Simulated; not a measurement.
# CrN (Fm-3m): how the settings move a single-point run

How sensitive is a single-point run of CrN (Fm-3m) to its settings? A reference run comes first, then four runs with altered input.

Method: reference: DFT PBE, scalar-relativistic, plane waves, PAW.

**1. The starting structure**

The structure is cubic, space group Fm-3m (No. 225). The conventional cell has a = 4.144 Å, b = 4.144 Å, c = 4.144 Å, α = 90.00°, β = 90.00°, γ = 90.00°. Cr (site symmetry m-3m) is surrounded by 6 N at 2.07 Å. N (site symmetry m-3m) has 6 Cr at 2.07 Å as nearest neighbours.

Structure file:

```
CELL_PARAMETERS angstrom
0.00000 2.07200 2.07200
2.07200 0.00000 2.07200
2.07200 2.07200 0.00000
ATOMIC_POSITIONS crystal
Cr 0.00000 0.00000 0.00000
N 0.50000 0.50000 0.50000
```

**2. The reference run**

The input, input.yaml:

```yaml
crystal:
  lattice:
    - [0.0, 2.0720017665, 2.0720017665]
    - [2.0720017665, 0.0, 2.0720017665]
    - [2.0720017665, 2.0720017665, 0.0]
  atoms:
    - { symbol: Cr, position: [0.0, 0.0, 0.0], spin: 3.0 }
    - { symbol: "N", position: [0.5, 0.5, 0.5] }
basis:
  ecutwfc: 420
  ecutrho_ratio: 4
kpoints:
  mp_grid: { grid: [14, 14, 14] }
hamiltonian:
  xc: pbe
scf:
  occupations: { method: gaussian, width: 0.05 }
output:
  forces: true
  stress: true
  eigenvalues: true
  populations: true
magnetization:
  spin_polarized: true
```

Started as:

```console
$ dft run input.yaml --threads 4 --pin off --max-ram 9216MiB --backend cpu --events-out ev --progress --plain --runs-dir out
```

From the output:

```text
[...]
Basis set: ecut = 420 eV, 331 PW (Γ), exchange–correlation on 40×40×40 points (8 copies of the dense FFT grid, shifted against one another)
[...]
Magnetic group: BNS 225.116 (UNI 1618), of the structure as read, at distance tolerance 2.6e-5 Å
k-points: 104 of 2744
[...]
SCF iter   1: F=—  HF=-3763.651912 eV  |F-HF|=—  |Δ(HF+E_count)|=         —  Δρ=1.27e-1 (↑1.27e-1 ↓5.45e-2)  dr2=4.47e0  dr2_m=6.12e-1  M=1.808 μB ∫|m|=1.851 μB  β_m=0.30  ethr=3.10e-3  ⟨swp⟩=3.5  Hψ=13128  notcnv=0
[...]
preconditioner: auto → none  [metal: Δε(μ)=0.005 eV  Ē_g=11.984 eV  σ=0.050 eV  W_gap=0.06  n_scr=8 (ndim 8)  ℏωp=29.2 eV  f_vac=0.000  D(μ)=2.11/eV (n_scr^D=26)  sad-step TF]
SCF iter   2: F=—  HF=-3762.695936 eV  |F-HF|=—  |Δ(HF+E_count)|=   9.56e-1  Δρ=4.51e-2 (↑4.51e-2 ↓3.44e-2)  dr2=9.32e-1  dr2_m=6.40e-2  M=2.175 μB ∫|m|=2.234 μB  β_m=0.38  ethr=3.10e-3  ⟨swp⟩=2.6  Hψ=6955  notcnv=0  defer=159
[...]
SCF iter   9: F=—  HF=-3762.419332 eV  |F-HF|=—  |Δ(HF+E_count)|=   1.98e-5  Δρ=2.98e-5 (↑2.98e-5 ↓2.47e-5)  dr2=2.64e-8  dr2_m=1.13e-7  M=2.418 μB ∫|m|=2.487 μB  β_m=0.90  ethr=4.58e-9  ⟨swp⟩=2.5  Hψ=4657  notcnv=0  defer=167
SCF iter  10: F=-3762.419332 eV  HF=-3762.419332 eV  |F-HF|=3.51e-10  |Δ(HF+E_count)|=   4.28e-8  Δρ=4.33e-6 (↑4.33e-6 ↓2.44e-6)  dr2=6.32e-10  dr2_m=1.76e-9  M=2.419 μB ∫|m|=2.487 μB  ethr=1.39e-10  ⟨swp⟩=3.4  Hψ=10970  notcnv=0
[...]
SCF converged after 10 iterations
Magnetization: 2.4186 μB (10.7093 up, 8.2907 down)
[...]
Free energy (F): -3762.419332 eV
[...]
E sigma→0 (E₀):  -3762.416986 eV
[...]
Fermi energy:    17.244291 eV
[...]
  P = ⅓ Tr σ = -0.5168 GPa (-5.168 kbar)
[...]
```

Wall time 3 s (4 threads of Arm Neoverse V1, shared host); peak memory 0.33 GiB.

**3. Variant: n_extra_bands 4**

Edit input.yaml of step 2 so:

```diff
@@ -17,2 +17,3 @@
   occupations: { method: gaussian, width: 0.05 }
+  n_extra_bands: 4
 output:
@@ -20,4 +21,2 @@
   stress: true
-  eigenvalues: true
-  populations: true
 magnetization:
```

Started as:

```console
$ dft run input.yaml --threads 4 --pin off --max-ram 9216MiB --backend cpu --events-out ev --progress --plain --runs-dir out
```

What it wrote, shortened:

```text
Warning: the band count 14 (scf.n_extra_bands) hosts the net moment |M| = 3.0000 μB (N_el = 19) but caps the reachable moment at 2·n_bands − N_el = 9.0000 μB, below the 15 bands that the automatic rule leaves for it — a moment growing past the seed, or the majority channel's smearing [...]
Warning: RAYON_NUM_THREADS=4 ignored (pool sized by the plan → 4); use --threads N
scf.n_extra_bands = 4 over 10 filled bands (N_el = 19.0): the run solves 14 bands
[...]
Pseudopotentials: kind: paw
Pseudopotential: Cr, paw, valence charge 14, recommended cutoff 420 eV (normal), Cr.paw
Pseudopotential: N, paw, valence charge 5, recommended cutoff 420 eV (normal), N.paw
Functional definition: PBE
[...]
Crystal: 2 atoms, lattice volume = 17.791 Å³
Basis set: ecut = 420 eV, 331 PW (Γ), exchange–correlation on 40×40×40 points (8 copies of the dense FFT grid, shifted against one another)
Bands: 14, of which v1, the nominal top of the filled ones, is band 10 counted from 1 (9 counted from 0)
Symmetry: 48 space group operations
Space group: Fm-3m (ITA 225), of the structure as read, at distance tolerance 2.6e-5 Å
Magnetic group: BNS 225.116 (UNI 1618), of the structure as read, at distance tolerance 2.6e-5 Å
k-points: 104 of 2744
[...]
Starting moments: Σ|m| = 3 μB on 1 of 2 sites
[...]
SCF iter   1: F=—  HF=-3763.649207 eV  |F-HF|=—  |Δ(HF+E_count)|=         —  Δρ=1.27e-1 (↑1.27e-1 ↓5.45e-2)  dr2=4.48e0  dr2_m=6.10e-1  M=1.809 μB ∫|m|=1.850 μB  β_m=0.30  ethr=3.10e-3  ⟨swp⟩=3.4  Hψ=12254  notcnv=0
[...]
SCF iter  11: F=-3762.419332 eV  HF=-3762.419332 eV  |F-HF|=2.22e-10  |Δ(HF+E_count)|=   1.74e-9  Δρ=1.03e-6 (↑3.47e-7 ↓1.03e-6)  dr2=2.66e-10  dr2_m=3.07e-11  M=2.419 μB ∫|m|=2.487 μB  ethr=7.46e-11  ⟨swp⟩=1.7  Hψ=7735  notcnv=0
[...]
SCF converged after 11 iterations
Magnetization: 2.4186 μB (10.7093 up, 8.2907 down)
Absolute magnetization: 2.4866 μB (∫|ρ↑−ρ↓|, with the PAW one-centre terms)
Spin contamination: 0.0265 ħ² per cell (⟨S²⟩ above its minimum at these occupations)
Per-site moments (μB) at R_I (Å): [(2.0911679772119163, 0.8547007286812501), (-0.026997111027880227, 0.8547007286812501)]
Free energy (F): -3762.419332 eV
[...]
E sigma→0 (E₀):  -3762.416986 eV
Entropy (-TS):   -0.004692 eV (-2.346 meV/atom)
Fermi energy:    17.244284 eV
[...]
--- Forces (eV/Å), atoms counted from 1 ---
  atom   1  Cr    -0.00000000     0.00000000    -0.00000000
  atom   2  N      0.00000000     0.00000000    -0.00000000
[...]
--- Stress (GPa, compression-positive) ---
       -0.517224       0.000000       0.000000
       -0.000000      -0.517224      -0.000000
       -0.000000      -0.000000      -0.517224
  P = ⅓ Tr σ = -0.5172 GPa (-5.172 kbar)
```

Run time: 2 s. Hardware: 4 threads of Arm Neoverse V1, shared host; peak memory 0.32 GiB.

The changed band count doesn't alter the result here (within 0.5 meV/atom). Cost: 11 SCF cycles against 10, 2 s against 3 s.

**4. Variant: dr2_threshold 1.0e-06**

Edit input.yaml of step 2 so:

```diff
@@ -17,2 +17,3 @@
   occupations: { method: gaussian, width: 0.05 }
+  convergence: { dr2_threshold: 1.0e-06 }
 output:
@@ -20,4 +21,2 @@
   stress: true
-  eigenvalues: true
-  populations: true
 magnetization:
```

Started as:

```console
$ dft run input.yaml --threads 4 --pin off --max-ram 9216MiB --backend cpu --events-out ev --progress --plain --runs-dir out
```

What it wrote, shortened:

```text
Warning: scf.convergence.dr2_threshold = 1e-6 eV is looser than this run's default, which is 1e-7 eV or tighter. The error in the forces grows as the threshold's square root, so leave the key out unless less accurate forces are enough
Warning: output.stress: scf.convergence.dr2_threshold = 1e-6 eV is looser than the 2e-10 eV advised for a printed stress (1e-10 eV for each atom of the cell: 2). What an SCF threshold leaves in a stress goes as its square root, and in the free energy as the threshold itself, and one [...]
Warning: RAYON_NUM_THREADS=4 ignored (pool sized by the plan → 4); use --threads N
[...]
Pseudopotentials: kind: paw
Pseudopotential: Cr, paw, valence charge 14, recommended cutoff 420 eV (normal), Cr.paw
Pseudopotential: N, paw, valence charge 5, recommended cutoff 420 eV (normal), N.paw
Functional definition: PBE
[...]
Crystal: 2 atoms, lattice volume = 17.791 Å³
Basis set: ecut = 420 eV, 331 PW (Γ), exchange–correlation on 40×40×40 points (8 copies of the dense FFT grid, shifted against one another)
Bands: 15, of which v1, the nominal top of the filled ones, is band 10 counted from 1 (9 counted from 0)
[...]
Starting moments: Σ|m| = 3 μB on 1 of 2 sites
[...]
SCF iter   1: F=—  HF=-3763.651912 eV  |F-HF|=—  |Δ(HF+E_count)|=         —  Δρ=1.27e-1 (↑1.27e-1 ↓5.45e-2)  dr2=4.47e0  dr2_m=6.12e-1  M=1.808 μB ∫|m|=1.851 μB  β_m=0.30  ethr=3.10e-3  ⟨swp⟩=3.5  Hψ=13128  notcnv=0
[...]
SCF iter  10: F=-3762.419332 eV  HF=-3762.419332 eV  |F-HF|=3.67e-10  |Δ(HF+E_count)|=   4.71e-8  Δρ=2.79e-6 (↑2.72e-6 ↓2.79e-6)  dr2=9.78e-11  dr2_m=1.18e-9  M=2.419 μB ∫|m|=2.487 μB  ethr=1.37e-10  ⟨swp⟩=1.0  Hψ=9082  notcnv=0
[...]
SCF converged after 10 iterations
Magnetization: 2.4186 μB (10.7093 up, 8.2907 down)
Absolute magnetization: 2.4866 μB (∫|ρ↑−ρ↓|, with the PAW one-centre terms)
Spin contamination: 0.0265 ħ² per cell (⟨S²⟩ above its minimum at these occupations)
Per-site moments (μB) at R_I (Å): [(2.0911946139787614, 0.8547007286812501), (-0.02700090977793228, 0.8547007286812501)]
Free energy (F): -3762.419332 eV
[...]
E sigma→0 (E₀):  -3762.416986 eV
Entropy (-TS):   -0.004692 eV (-2.346 meV/atom)
Fermi energy:    17.244270 eV
[...]
--- Forces (eV/Å), atoms counted from 1 ---
  atom   1  Cr    -0.00000000     0.00000000    -0.00000000
  atom   2  N      0.00000000    -0.00000000    -0.00000000
[...]
--- Stress (GPa, compression-positive) ---
       -0.516618      -0.000000       0.000000
        0.000000      -0.516618      -0.000000
        0.000000       0.000000      -0.516618
  P = ⅓ Tr σ = -0.5166 GPa (-5.166 kbar)
```

It took 1.9 s on 4 threads of Arm Neoverse V1, shared host; peak memory 0.33 GiB.

Energy and cycle count are those of the reference, so the change (convergence setting) left the result and the number of cycles as they were. Cost: 1.9 s against 3 s.

**5. Changed: dr2_threshold 1.0e-11**

Edit input.yaml of step 2 so:

```diff
@@ -17,2 +17,3 @@
   occupations: { method: gaussian, width: 0.05 }
+  convergence: { dr2_threshold: 1.0e-11 }
 output:
@@ -20,4 +21,6 @@
   stress: true
-  eigenvalues: true
-  populations: true
+  write_density: true
+  write_potential: true
+  elf: true
+  volumetric_format: npy
 magnetization:
```

Started as:

```console
$ dft run input.yaml --threads 4 --pin off --max-ram 9216MiB --backend cpu --events-out ev --progress --plain --runs-dir out
```

What it wrote, shortened:

```text
Warning: RAYON_NUM_THREADS=4 ignored (pool sized by the plan → 4); use --threads N
[...]
Pseudopotentials: kind: paw
Pseudopotential: Cr, paw, valence charge 14, recommended cutoff 420 eV (normal), Cr.paw
Pseudopotential: N, paw, valence charge 5, recommended cutoff 420 eV (normal), N.paw
Functional definition: PBE
[...]
Crystal: 2 atoms, lattice volume = 17.791 Å³
Basis set: ecut = 420 eV, 331 PW (Γ), exchange–correlation on 40×40×40 points (8 copies of the dense FFT grid, shifted against one another)
Bands: 15, of which v1, the nominal top of the filled ones, is band 10 counted from 1 (9 counted from 0)
Symmetry: 48 space group operations
Space group: Fm-3m (ITA 225), of the structure as read, at distance tolerance 2.6e-5 Å
Magnetic group: BNS 225.116 (UNI 1618), of the structure as read, at distance tolerance 2.6e-5 Å
k-points: 104 of 2744
[...]
Starting moments: Σ|m| = 3 μB on 1 of 2 sites
[...]
Absolute magnetization: 2.4865 μB (∫|ρ↑−ρ↓|, with the PAW one-centre terms)
Spin contamination: 0.0265 ħ² per cell (⟨S²⟩ above its minimum at these occupations)
Per-site moments (μB) at R_I (Å): [(2.0911612925358436, 0.8547007286812501), (-0.026995365501011535, 0.8547007286812501)]
Free energy (F): -3762.419332 eV
[...]
E sigma→0 (E₀):  -3762.416986 eV
Entropy (-TS):   -0.004692 eV (-2.346 meV/atom)
Fermi energy:    17.244288 eV
[...]
--- Forces (eV/Å), atoms counted from 1 ---
  atom   1  Cr    -0.00000000     0.00000000     0.00000000
  atom   2  N      0.00000000    -0.00000000     0.00000000
[...]
--- Stress (GPa, compression-positive) ---
       -0.517445       0.000000       0.000000
        0.000000      -0.517445      -0.000000
        0.000000      -0.000000      -0.517445
  P = ⅓ Tr σ = -0.5174 GPa (-5.174 kbar)
--- Band table (eV; the first three rows and the last of 208) ---
  k-point 0 ↑: bands = ["-55.9453", "-27.1848", "-27.1848", "-27.1848", "-0.2987", "14.8239", "14.8239", "14.8239", "15.6147", "15.6147", "15.6147", "16.0741", "16.0741", "22.9255", "32.0562"]
[...]
```

Run time: 2.3 s. Hardware: 4 threads of Arm Neoverse V1, shared host; peak memory 0.33 GiB.

The changed convergence setting doesn't alter the result here (within 0.5 meV/atom).

**6. Variant: pseudopotentials.kind nc, pseudopotentials.accuracy standard**

Edit input.yaml of step 2 so:

```diff
@@ -15,2 +15,3 @@
   xc: pbe
+  pseudopotentials: { kind: nc, accuracy: standard }
 scf:
@@ -20,4 +21,6 @@
   stress: true
-  eigenvalues: true
-  populations: true
+  write_density: true
+  write_potential: true
+  elf: true
+  volumetric_format: npy
 magnetization:
```

Started as:

```console
$ dft run input.yaml --threads 4 --pin off --max-ram 9216MiB --backend cpu --events-out ev --progress --plain --runs-dir out
```

What it wrote, shortened:

```text
Warning: basis.ecutwfc = 420 eV is below the records' recommended 1278.935154 eV, and the density's cutoff is lower with it unless basis.ecutrho_ratio is high enough to keep the records' density cutoff: compare with a run at a higher cutoff
Warning: basis.ecutrho_ratio = 4 (ecutrho = 1680 eV) is below the records' recommended 5115.740614 eV
Warning: RAYON_NUM_THREADS=4 ignored (pool sized by the plan → 4); use --threads N
[...]
Pseudopotentials: kind: nc
Pseudopotential: Cr, nc, valence charge 14, recommended cutoff 1278.935154 eV (normal), Cr.nc.paw (PseudoDojo's, or run here from an input of PseudoDojo's; its table is named by hamiltonian.pseudopotentials.accuracy)
Pseudopotential: N, nc, valence charge 5, recommended cutoff 1142.878222 eV (normal), N.nc.paw (PseudoDojo's, or run here from an input of PseudoDojo's; its table is named by hamiltonian.pseudopotentials.accuracy)
Functional definition: PBE
[...]
Crystal: 2 atoms, lattice volume = 17.791 Å³
[...]
SCF converged after 22 iterations
Magnetization: 1.8242 μB (10.4121 up, 8.5879 down)
Absolute magnetization: 1.8750 μB (∫|ρ↑−ρ↓|)
Spin contamination: 0.0172 ħ² per cell (⟨S²⟩ above its minimum at these occupations)
Per-site moments (μB) at R_I (Å): [(1.470851474118005, 0.8547007286812501), (-0.015815596378316973, 0.8547007286812501)]
Free energy (F): -2668.828524 eV
[...]
E sigma→0 (E₀):  -2668.827332 eV
Entropy (-TS):   -0.002385 eV (-1.192 meV/atom)
Fermi energy:    19.469809 eV
[...]
--- Forces (eV/Å), atoms counted from 1 ---
  atom   1  Cr    -0.00000000     0.00000000     0.00000000
  atom   2  N      0.00000000    -0.00000000     0.00000000
[...]
--- Stress (GPa, compression-positive) ---
      -48.147997       0.000000      -0.000000
       -0.000000     -48.147997      -0.000000
        0.000000       0.000000     -48.147997
  P = ⅓ Tr σ = -48.1480 GPa (-481.480 kbar)
--- Band table (eV; the first three rows and the last of 208) ---
  k-point 0 ↑: bands = ["-61.7282", "-31.8940", "-31.8940", "-31.8940", "0.1532", "16.7132", "16.7132", "16.7132", "17.0097", "17.0097", "17.0097", "18.4008", "18.4008", "23.3042", "32.7385"]
[...]
```

It took 2.2 s on 4 threads of Arm Neoverse V1, shared host; peak memory 0.28 GiB.

A change of potentials puts the total energy on another scale; the pressure goes from -0.5 to -48.1 GPa and the absolute moment goes from 2.49 to 1.88 μB. The cutoff is far under what these potentials recommend, so these values carry a basis error that can be large.

**7. Comparison**

| run | ending | energy change | pressure (GPa) | gap (eV) | abs. moment (μB) | force (eV/Å) | cycles | time |
| --- | --- | --- | --- | --- | --- | --- | --- | --- |
| reference | converged | 0 | -0.5 | 0.00 | 2.49 | 0.00 | 10 | 3 s |
| 1: n_extra_bands 4 | converged | 0.0 meV/atom | -0.5 | 0.00 | 2.49 | 0.00 | 11 | 2 s |
| 2: dr2_threshold 1.0e-06 | converged | 0.0 meV/atom | -0.5 | 0.00 | 2.49 | 0.00 | 10 | 1.9 s |
| 3: dr2_threshold 1.0e-11 | converged | 0.0 meV/atom | -0.5 | 0.00 | 2.49 | 0.00 | 15 | 2.3 s |
| 4: pseudopotentials.kind nc, pseudopotentials.accuracy standard | converged | not comparable | -48.1 | 0.00 | 1.88 | 0.00 | 22 | 2.2 s |

Times don't compare one to one where runs were asked for different outputs or read a saved state (see the inputs); cycles may leave out searches for a lower state.

Residual by cycle in the longest SCF loop of each run; runs are numbered as in the table. The quantity is the density residual dr2, in eV.

```csv
cycle,reference,run 1,run 2,run 3,run 4
1,4.47,4.48,4.47,4.47,29.1
3,0.0607,0.0603,0.0607,0.0607,0.452
5,6.6e-4,7.1e-4,6.6e-4,6.6e-4,0.0111
7,1.5e-4,1.4e-4,1.5e-4,1.5e-4,9.5e-5
9,2.6e-8,1.4e-7,2.6e-8,2.6e-8,9.8e-5
11,-,2.7e-10,-,7.7e-10,2.4e-4
12,-,-,-,1.7e-10,1.2e-4
14,-,-,-,3.1e-13,3.9e-6
16,-,-,-,-,1.6e-4
18,-,-,-,-,1.9e-4
20,-,-,-,-,1.1e-7
22,-,-,-,-,1.6e-9
```

**Reading.** Of the converged runs whose energies compare with the reference's, none moves it noticeably. Run 4 ran under the cutoff that the potentials recommend, as the log warns, so basis error is mixed into its values, and swamps them where the cutoff is far short.
